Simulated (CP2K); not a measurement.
# HfC (Fm-3m) in CP2K: a series of runs

One crystal, HfC, is run at these levels: PBEsol; tasks: single point, equation of state.

Program: CP2K 2026.2. These are calculated values, not measurements. Logs are shortened: lines on timing, memory, paths and dates and some standing lists are left out, and cuts for length are marked.

## (1) The structure

The structure is cubic, space group Fm-3m (No. 225). Conventional cell: a = 4.650 Å, b = 4.650 Å, c = 4.650 Å, α = 90.00°, β = 90.00°, γ = 90.00°. Hf (site symmetry m-3m) is surrounded by 6 C at 2.32 Å. C (site symmetry m-3m) has 6 Hf at 2.32 Å as nearest neighbours.

## (2) Single point, PBEsol, 12.57 Å³/atom

Contents of hfc_eos.inp:

```
&GLOBAL
  PROJECT hfc_eos
  RUN_TYPE ENERGY_FORCE
  PRINT_LEVEL LOW
&END GLOBAL
&FORCE_EVAL
  METHOD QS
  STRESS_TENSOR ANALYTICAL
  &DFT
    BASIS_SET_FILE_NAME BASIS_MOLOPT_UZH
    POTENTIAL_FILE_NAME POTENTIAL_UZH
    &MGRID
      CUTOFF 450
      REL_CUTOFF 60
      NGRIDS 4
    &END MGRID
    &QS
      METHOD GPW
      EPS_DEFAULT 1.0E-9
    &END QS
    &KPOINTS
      SCHEME MONKHORST-PACK 10 10 10
      GAMMA_CENTERED T
      SYMMETRY T
      SYMMETRY_BACKEND SPGLIB
    &END KPOINTS
    &SCF
      SCF_GUESS ATOMIC
      EPS_SCF 1.0E-6
      MAX_SCF 100
      ADDED_MOS 13
      CHOLESKY OFF
      EPS_EIGVAL 1.0E-7
      &DIAGONALIZATION ON
        ALGORITHM STANDARD
      &END DIAGONALIZATION
      &MIXING ON
        METHOD BROYDEN_MIXING
        ALPHA 0.4
        BETA 1.5
        NBUFFER 8
      &END MIXING
      &SMEAR ON
        METHOD FERMI_DIRAC
        ELECTRONIC_TEMPERATURE 580.23
      &END SMEAR
    &END SCF
    &XC
      &XC_FUNCTIONAL
        &GGA_X_PBE_SOL
        &END GGA_X_PBE_SOL
        &GGA_C_PBE_SOL
        &END GGA_C_PBE_SOL
      &END XC_FUNCTIONAL
    &END XC
    &PRINT
      &KPOINTS ON
      &END KPOINTS
      &MULLIKEN ON
      &END MULLIKEN
      &MO ON
        ENERGIES T
        OCCUPATION_NUMBERS T
        &EACH
          QS_SCF 0
        &END EACH
        ADD_LAST NUMERIC
      &END MO
    &END PRINT
  &END DFT
  &SUBSYS
    &CELL
      A 3.2880465325 0.0000000000 0.0000000000
      B 1.6440232663 2.8475318260 0.0000000000
      C 1.6440232663 0.9491772753 2.6846787517
      PERIODIC XYZ
    &END CELL
    &COORD
      SCALED
      Hf  0.5000000000 0.5000000000 0.5000000000
      C   0.0000000000 0.0000000000 0.0000000000
    &END COORD
    &KIND Hf
      BASIS_SET TZVP-MOLOPT-PBE-GTH-q12
      POTENTIAL GTH-PBE-q12
    &END KIND
    &KIND C
      BASIS_SET TZVP-MOLOPT-PBE-GTH-q4
      POTENTIAL GTH-PBE-q4
    &END KIND
    &PRINT
      &ATOMIC_COORDINATES ON
      &END ATOMIC_COORDINATES
      &CELL ON
      &END CELL
    &END PRINT
  &END SUBSYS
  &PRINT
    &FORCES ON
    &END FORCES
    &STRESS_TENSOR ON
    &END STRESS_TENSOR
  &END PRINT
&END FORCE_EVAL
```

Potentials or basis: POTENTIAL_UZH Hf GTH-PBE-q12, C GTH-PBE-q4; TZVP-MOLOPT-PBE-GTH basis.

Started as:

```console
$ OMP_NUM_THREADS=2 cp2k.psmp -i hfc_eos.inp -o hfc_eos.out
```

hfc_eos.out:

```text

 CP2K| version string:                                       CP2K version 2026.2
 CP2K| Input file name                                               hfc_eos.inp

 GLOBAL| Force Environment number                                              1
 GLOBAL| Basis set file name                                    BASIS_MOLOPT_UZH
 GLOBAL| Potential file name                                       POTENTIAL_UZH
 GLOBAL| MM Potential file name                                     MM_POTENTIAL
 GLOBAL| Coordinate file name                                      __STD_INPUT__
 GLOBAL| Method name                                                        CP2K
 GLOBAL| Project name                                                    hfc_eos
 GLOBAL| Run type                                                   ENERGY_FORCE
 GLOBAL| FFT library                                                       FFTW3
[... 5 lines left out ...]
 GLOBAL| Global print level                                                  LOW
 GLOBAL| Total number of message passing processes                             1
 GLOBAL| Number of threads for this process                                    2
 GLOBAL| CPU model name                          Intel(R) Xeon(R) Platinum 8488C

 CELL| Volume [angstrom^3]:                                            25.136156
 CELL| Vector a [angstrom]:       3.288     0.000     0.000   |a| =     3.288047
 CELL| Vector b [angstrom]:       1.644     2.848     0.000   |b| =     3.288047
 CELL| Vector c [angstrom]:       1.644     0.949     2.685   |c| =     3.288047
 CELL| Angle (b,c), alpha [degree]:                                    60.000000
 CELL| Angle (a,c), beta  [degree]:                                    60.000000
 CELL| Angle (a,b), gamma [degree]:                                    60.000000
 CELL| Numerically orthorhombic:                                              NO
 CELL| Periodicity                                                           XYZ

 CELL_REF| Volume [angstrom^3]:                                        25.136156
 CELL_REF| Vector a [angstrom     3.288     0.000     0.000   |a| =     3.288047
 CELL_REF| Vector b [angstrom     1.644     2.848     0.000   |b| =     3.288047
 CELL_REF| Vector c [angstrom     1.644     0.949     2.685   |c| =     3.288047
 CELL_REF| Angle (b,c), alpha [degree]:                                60.000000
 CELL_REF| Angle (a,c), beta  [degree]:                                60.000000
 CELL_REF| Angle (a,b), gamma [degree]:                                60.000000
 CELL_REF| Numerically orthorhombic:                                          NO
 CELL_REF| Periodicity                                                       XYZ
[... 12 lines left out ...]
                             - Atoms:                                          2
                             - Shell sets:                                     2
                             - Shells:                                        18
                             - Primitive Cartesian functions:                 10
                             - Cartesian basis functions:                     59
                             - Spherical basis functions:                     52

  Maximum angular momentum of- Orbital basis functions:                        3
                             - Local part of the GTH pseudopotential:          2
                             - Non-local part of the GTH pseudopotential:      4

 MODULE QUICKSTEP: ATOMIC COORDINATES IN ANGSTROM
[... 101 lines left out ...]
     4 Broy./Diag. 0.40E+00    3.4     0.03832706       -55.0778657517  1.14E-02
     5 Broy./Diag. 0.40E+00    3.4     0.01356545       -54.9942168716  8.36E-02
     6 Broy./Diag. 0.40E+00    3.4     0.00431152       -54.9772270964  1.70E-02
     7 Broy./Diag. 0.40E+00    3.4     0.00089796       -54.9753504055  1.88E-03
     8 Broy./Diag. 0.40E+00    3.4     0.00020885       -54.9747884939  5.62E-04
     9 Broy./Diag. 0.40E+00    3.3     0.00002528       -54.9745248933  2.64E-04
    10 Broy./Diag. 0.40E+00    3.4     0.00004041       -54.9744426275  8.23E-05
    11 Broy./Diag. 0.40E+00    3.3     0.00000173       -54.9744223574  2.03E-05
    12 Broy./Diag. 0.40E+00    3.3     0.00000134       -54.9744230870 -7.30E-07
    13 Broy./Diag. 0.40E+00    3.3     0.00000013       -54.9744234914 -4.04E-07

  *** SCF run converged in    13 steps ***

  Electronic density on regular grids:        -15.9999999889        0.0000000111
  Core density on regular grids:               15.9999999822       -0.0000000178
  Total charge density on r-space grids:       -0.0000000067
  Total charge density g-space grids:          -0.0000000067

  Overlap energy of the core charge distribution:               0.00000000132142
  Self energy of the core charge distribution:                -85.73515767132702
  Core Hamiltonian energy:                                     19.30700260660337
  Hartree energy:                                              19.21362887399200
  Exchange-correlation energy:                                 -7.75979393306736
  Electronic entropic energy:                                  -0.00010336892459
  Fermi energy:                                                 0.40900409172640

  Total energy:                                               -54.97442349140451
  Total energy (extrapolated to T->0):                        -54.97437180694221

 MO| EIGENVALUES AND OCCUPATION NUMBERS FOR K POINT 1
 MO|
 MO|  Index      Eigenvalue [a.u.]        Eigenvalue [eV]             Occupation
 MO|      1              -1.793463             -48.802597               2.000000
 MO|      2              -0.691793             -18.824635               2.000000
 MO|      3              -0.671016             -18.259282               2.000000
 MO|      4              -0.671016             -18.259282               2.000000
 MO|      5               0.071169               1.936614               2.000000
 MO|      6               0.210939               5.739948               2.000000
[... 371 lines left out ...]
 MO|     20               1.524533              41.484659               0.000000
 MO|     21               1.551369              42.214896               0.000000
 MO| Sum:                                                              16.000000
 MO| E(Fermi):            0.409004 a.u.         11.129567 eV

 [... the levels of further k-points ...]

 !-----------------------------------------------------------------------------!
                     Mulliken Population Analysis

 #  Atom  Element  Kind  Atomic population                           Net charge
       1     Hf       1         11.812786                              0.187214
       2     C        2          4.187214                             -0.187214
 # Total charge                             16.000000                  0.000000

 !-----------------------------------------------------------------------------!

 ENERGY| Total FORCE_EVAL ( QS ) energy [hartree]            -54.974423717105068

 FORCES| Atomic forces [hartree/bohr]
 FORCES|   Atom     x               y               z               |f|
 FORCES|      1  1.43715835E-11 -1.80014677E-13  5.97918225E-12   1.55668056E-11
 FORCES|      2  2.73569812E-14  3.06959526E-15 -1.02593126E-14   2.93782289E-14
 FORCES| Sum     1.43989405E-11 -1.76945082E-13  5.96892294E-12
 FORCES| Total atomic force                                       1.55880992E-11

 STRESS| Analytical stress tensor [bar]
 STRESS|                        x                   y                   z
 STRESS|      x       -6.48018997622E+04   1.86625459727E-02  -4.00951412539E-02
 STRESS|      y        1.86625459727E-02  -6.48010053130E+04   2.64412869244E-01
 STRESS|      z       -4.00951412539E-02   2.64412869244E-01  -6.48010998555E+04
 STRESS| 1/3 Trace                                            -6.48013349769E+04
 STRESS| Determinant                                          -2.72114609190E+14

 STRESS| Eigenvectors and eigenvalues of the analytical stress tensor [bar]
 STRESS|                        1                   2                   3
 STRESS| Eigenvalues  -6.48019030161E+04  -6.48013180528E+04  -6.48007838618E+04
 STRESS|      x           0.997263086651     -0.073218173727     -0.010268156605
 STRESS|      y          -0.039198183009     -0.641354451538      0.766242761754
 STRESS|      z           0.062688423595      0.763743128629      0.642469139352
```

Wall time 53 s (2 threads of Intel Xeon Platinum 8488C (Sapphire Rapids), shared host); peak memory 0.35 GiB.

Results:

```
Free energy            : -1495.9301 eV
Pressure               : -6.5 GPa
Band gap on the k mesh : none (metal or under the smearing width)
Mulliken charges       : Hf +0.19; C -0.19 e
```

Caveat: Mulliken charges move with the basis; the potentials were made for another functional, which shifts forces and pressure; the basis of atomic orbitals isn't converged, which shifts pressures, moduli and gaps.

## (3) Single point, PBEsol, 12.32 Å³/atom (volume scaled by 0.98)

Edit hfc_eos.inp of step 2 so:

```diff
@@ -11,2 +11,3 @@
     POTENTIAL_FILE_NAME POTENTIAL_UZH
+    WFN_RESTART_FILE_NAME previous-RESTART.kp
     &MGRID
@@ -27,3 +28,3 @@
     &SCF
-      SCF_GUESS ATOMIC
+      SCF_GUESS RESTART
       EPS_SCF 1.0E-6
@@ -72,5 +73,5 @@
     &CELL
-      A 3.2880465325 0.0000000000 0.0000000000
-      B 1.6440232663 2.8475318260 0.0000000000
-      C 1.6440232663 0.9491772753 2.6846787517
+      A 3.2659784412 0.0000000000 0.0000000000
+      B 1.6329892206 2.8284202983 0.0000000000
+      C 1.6329892206 0.9428067661 2.6666602306
       PERIODIC XYZ
```

Potentials or basis: POTENTIAL_UZH Hf GTH-PBE-q12, C GTH-PBE-q4; TZVP-MOLOPT-PBE-GTH basis.

Started as:

```console
$ OMP_NUM_THREADS=2 cp2k.psmp -i hfc_eos.inp -o hfc_eos.out
```

Run time: 45 s. Hardware: 2 threads of Intel Xeon Platinum 8488C (Sapphire Rapids), shared host; peak memory 0.35 GiB.

It converged, with:

```
Free energy            : -1495.9433 eV
Pressure               : -1.8 GPa
Band gap on the k mesh : none (metal or under the smearing width)
Mulliken charges       : Hf +0.16; C -0.16 e
```

Caveat: Mulliken charges move with the basis; the potentials were made for another functional, which shifts forces and pressure; the basis of atomic orbitals isn't converged, which shifts pressures, moduli and gaps.

## (4) Single point, PBEsol, 12.82 Å³/atom (volume scaled by 1.02)

Edit hfc_eos.inp of step 3 so:

```diff
@@ -73,5 +73,5 @@
     &CELL
-      A 3.2659784412 0.0000000000 0.0000000000
-      B 1.6329892206 2.8284202983 0.0000000000
-      C 1.6329892206 0.9428067661 2.6666602306
+      A 3.3098223097 0.0000000000 0.0000000000
+      B 1.6549111549 2.8663902022 0.0000000000
+      C 1.6549111549 0.9554634007 2.7024585993
       PERIODIC XYZ
```

Started as:

```console
$ OMP_NUM_THREADS=2 cp2k.psmp -i hfc_eos.inp -o hfc_eos.out
```

Run time: 40 s. Hardware: 2 threads of Intel Xeon Platinum 8488C (Sapphire Rapids), shared host; peak memory 0.34 GiB.

Results (log left out):

| Quantity | Value |
| --- | --- |
| Free energy | -1495.9060 eV |
| Pressure | -11.0 GPa |
| Band gap on the k mesh | none (metal or under the smearing width) |
| Mulliken charges | Hf +0.22; C -0.22 e |

Caveat: Mulliken charges move with the basis; the potentials were made for another functional, which shifts forces and pressure; the basis of atomic orbitals isn't converged, which shifts pressures, moduli and gaps.

## (5) Single point, PBEsol, 12.07 Å³/atom (volume scaled by 0.96)

Edit hfc_eos.inp of step 4 so:

```diff
@@ -73,5 +73,5 @@
     &CELL
-      A 3.3098223097 0.0000000000 0.0000000000
-      B 1.6549111549 2.8663902022 0.0000000000
-      C 1.6549111549 0.9554634007 2.7024585993
+      A 3.2436080238 0.0000000000 0.0000000000
+      B 1.6218040119 2.8090469485 0.0000000000
+      C 1.6218040119 0.9363489828 2.6483948613
       PERIODIC XYZ
```

Started as:

```console
$ OMP_NUM_THREADS=2 cp2k.psmp -i hfc_eos.inp -o hfc_eos.out
```

Wall time 43 s (2 threads of Intel Xeon Platinum 8488C (Sapphire Rapids), shared host); peak memory 0.35 GiB.

It converged, with:

| Property | Result |
| --- | --- |
| Free energy | -1495.9409 eV |
| Pressure | 3.4 GPa |
| Band gap on the k mesh | none (metal or under the smearing width) |
| Mulliken charges | Hf +0.13; C -0.13 e |

Caveat: Mulliken charges move with the basis; the potentials were made for another functional, which shifts forces and pressure; the basis of atomic orbitals isn't converged, which shifts pressures, moduli and gaps.

## (6) Single point, PBEsol, 13.07 Å³/atom (volume scaled by 1.04)

Edit hfc_eos.inp of step 5 so:

```diff
@@ -73,5 +73,5 @@
     &CELL
-      A 3.2436080238 0.0000000000 0.0000000000
-      B 1.6218040119 2.8090469485 0.0000000000
-      C 1.6218040119 0.9363489828 2.6483948613
+      A 3.3313152646 0.0000000000 0.0000000000
+      B 1.6656576324 2.8850036472 0.0000000000
+      C 1.6656576324 0.9616678824 2.7200075235
       PERIODIC XYZ
```

Potentials or basis: POTENTIAL_UZH Hf GTH-PBE-q12, C GTH-PBE-q4; TZVP-MOLOPT-PBE-GTH basis.

Started as:

```console
$ OMP_NUM_THREADS=2 cp2k.psmp -i hfc_eos.inp -o hfc_eos.out
```

It took 58 s on 2 threads of Intel Xeon Platinum 8488C (Sapphire Rapids), shared host; peak memory 0.34 GiB.

The run converged. Its results:

* Free energy: -1495.8635 eV
* Pressure: -14.5 GPa
* Band gap on the k mesh: none (metal or under the smearing width)
* Mulliken charges: Hf +0.25; C -0.25 e

Caveat: Mulliken charges move with the basis; the potentials were made for another functional, which shifts forces and pressure; the basis of atomic orbitals isn't converged, which shifts pressures, moduli and gaps.

## (7) Single point, PBEsol, 11.81 Å³/atom (volume scaled by 0.94)

Edit hfc_eos.inp of step 6 so:

```diff
@@ -73,5 +73,5 @@
     &CELL
-      A 3.3313152646 0.0000000000 0.0000000000
-      B 1.6656576324 2.8850036472 0.0000000000
-      C 1.6656576324 0.9616678824 2.7200075235
+      A 3.2209247080 0.0000000000 0.0000000000
+      B 1.6104623541 2.7894026209 0.0000000000
+      C 1.6104623541 0.9298008736 2.6298740115
       PERIODIC XYZ
```

Started as:

```console
$ OMP_NUM_THREADS=2 cp2k.psmp -i hfc_eos.inp -o hfc_eos.out
```

Run time: 98 s. Hardware: 2 threads of Intel Xeon Platinum 8488C (Sapphire Rapids), shared host; peak memory 0.35 GiB.

It converged, with:

| Item | Value |
| --- | --- |
| Free energy | -1495.9214 eV |
| Pressure | 9.1 GPa |
| Band gap on the k mesh | none (metal or under the smearing width) |
| Mulliken charges | Hf +0.10; C -0.10 e |

Caveat: Mulliken charges move with the basis; the potentials were made for another functional, which shifts forces and pressure; the basis of atomic orbitals isn't converged, which shifts pressures, moduli and gaps.

## (8) Single point, PBEsol, 13.32 Å³/atom (volume scaled by 1.06)

Edit hfc_eos.inp of step 7 so:

```diff
@@ -73,5 +73,5 @@
     &CELL
-      A 3.2209247080 0.0000000000 0.0000000000
-      B 1.6104623541 2.7894026209 0.0000000000
-      C 1.6104623541 0.9298008736 2.6298740115
+      A 3.3525344053 0.0000000000 0.0000000000
+      B 1.6762672027 2.9033799620 0.0000000000
+      C 1.6762672027 0.9677933206 2.7373328793
       PERIODIC XYZ
```

Started as:

```console
$ OMP_NUM_THREADS=2 cp2k.psmp -i hfc_eos.inp -o hfc_eos.out
```

Wall time 40 s (2 threads of Intel Xeon Platinum 8488C (Sapphire Rapids), shared host); peak memory 0.34 GiB.

Results (log left out):

```yaml
Free_energy: -1495.8125 eV
Pressure: -17.9 GPa
Band_gap_on_the_k_mesh: none (metal or under the smearing width)
Mulliken_charges: Hf +0.28; C -0.28 e
```

Caveat: Mulliken charges move with the basis; the potentials were made for another functional, which shifts forces and pressure; the basis of atomic orbitals isn't converged, which shifts pressures, moduli and gaps.

## (9) Equation of state, PBEsol

Potentials or basis: POTENTIAL_UZH Hf GTH-PBE-q12, C GTH-PBE-q4; TZVP-MOLOPT-PBE-GTH basis.

No new run: the results of the series are fitted here.

What came out:

```yaml
Equilibrium_volume: "12.24 Å³/atom (rough: see the caveat)"
Bulk_modulus: 241 GPa (rough)
```

Energy against volume, from the lowest point:
```tsv
volume (Å³/atom)	energy (meV/atom)
11.814	10.94
12.065	1.20
12.317	0.00
12.568	6.58
12.819	18.67
13.071	39.92
13.322	65.42
```

Caveat: the fit is doubtful: noisy points or a state that changes with volume; the potentials were made for another functional, which shifts forces and pressure; the basis of atomic orbitals isn't converged, which shifts pressures, moduli and gaps. Spin-orbit coupling is left out, which matters for the levels of Hf.
